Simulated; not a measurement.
Take a crystal in which Sr has been replaced by Mg on all its sites, with the cell rescaled by a rough guess (in some cases also distorted within its space group) and nothing relaxed:

```cif
data_structure
_symmetry_space_group_name_H-M 'P 1'
_symmetry_Int_Tables_number 1
_cell_length_a 5.4345
_cell_length_b 5.4345
_cell_length_c 5.4345
_cell_angle_alpha 133.192
_cell_angle_beta 99.234
_cell_angle_gamma 98.921
_cell_volume 107.39
loop_
_atom_site_label
_atom_site_type_symbol
_atom_site_fract_x
_atom_site_fract_y
_atom_site_fract_z
_atom_site_occupancy
Mg1 Mg 0.30200 0.05200 0.25000 1
Mg2 Mg 0.69800 0.94800 0.75000 1
Zn1 Zn 0.27400 0.33500 0.93900 1
Zn2 Zn 0.89600 0.33500 0.56100 1
Zn3 Zn 0.72600 0.66500 0.06100 1
Zn4 Zn 0.10400 0.66500 0.43900 1
```

All numbers below come from an electronic-structure code, DFT PBEsol, scalar-relativistic, plane waves, PAW.

Cutoff 420 eV; k points 10×10×10 on the computed 6-atom cell (Γ-centred); Gaussian smearing, width 0.10 eV; no spin polarisation.

Q: What pressure does the cell carry?

A: The pressure is -2.7 GPa (positive in compression), so the cell would contract.

Q: Is it a metal on this mesh?

A: Yes, a band crosses the Fermi level.

Q: What is its energy against the elements in their standard states?

A: -0.044 eV/atom at this unrelaxed geometry, with the elements in the same functional.

Cost: 3 timed runs behind this (inputs of 2 to 6 atoms) took 0.83 to 34 s of wall time each, on 1 to 4 threads (processor not recorded). Of these: PBEsol single point, 34 s on one thread. The program was a development build.
